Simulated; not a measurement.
**MnGe under changes of volume**

One of the cells (13.186 Å³/atom); the others are scaled copies at fixed shape and fractional positions:

```
Ge Mn
1.0
     4.72500    0.00000    0.00000
     0.00000    4.72500    0.00000
     0.00000    0.00000    4.72500
Ge Mn
4 4
Direct
  0.15764 0.15764 0.15764
  0.65764 0.34236 0.84236
  0.84236 0.65764 0.34236
  0.34236 0.84236 0.65764
  0.86289 0.86289 0.86289
  0.36289 0.63711 0.13711
  0.13711 0.36289 0.63711
  0.63711 0.13711 0.36289
```

The cell is a database's computed one.

- Program: an electronic-structure code
- Functional: PBEsol
- Potentials or basis: built-in PAW
- Cutoff: 420 eV (not typed: the program's choice for these potentials)
- k mesh: 6 × 6 × 6
- Occupations: fermi-dirac, width 0.05 eV
- Spin: collinear spin, ferromagnetic start
- Starting moments: [0.0, 0.0, 0.0, 0.0, 4.0, 4.0, 4.0, 4.0] μB

```tsv
volume (Å³/atom)	energy over the lowest point (meV/atom)	pressure (GPa)	moment (μB per cell)	largest force (eV/Å)
12.395	?	?	?	?
12.659	1.05	1.9	7.17	0.107
12.922	0.00	-1.3	7.49	0.088
13.186	4.25	-4.3	7.70	0.071
13.450	13.37	-7.0	7.85	0.106
13.714	26.90	-9.5	7.98	0.153
13.977	44.36	-11.7	8.08	0.196
```

Problem. What does the run at 12.395 Å³/atom give?

Solution. Energy over the lowest point 7.10 meV/atom; pressure 3.5 GPa; moment 5.87 μB per cell; largest force 0.130 eV/Å.

Worked out: A Birch-Murnaghan fit of order 3 (a polynomial in V^(-2/3)) to the other rows has its minimum at 12.84 Å³/atom with B0 = V·E''(V) = 162 GPa and B' = 3.6 at fixed shape and positions, which overstates the stiffness. It gives 7.97 meV/atom at 12.395 Å³/atom, against the run's 7.10, and -dE/dV = 6.1 GPa, against 3.5. A parabola through the other rows of the moment, of slope 1.34 μB per Å³/atom there, extrapolates to 6.86 μB, against the run's 5.87.

Energies are extrapolated to zero smearing.

Caveats: the PAW data sets come from PBE, with cores solved anew for the run's functional, which leaves a small shift of forces and pressure.

Cost: 7 timed runs behind this (PBEsol single point; inputs of 8 atoms) took 20 to 52 s of wall time each (median 27 s), on 4 threads of Arm Neoverse V1. Launch command: `dft run input.yaml --threads 4 --pin off --max-ram 11264MiB --backend cpu --events-out ev --progress --plain --runs-dir out`. The hosts were shared, so the times are rough. The program was a development build.
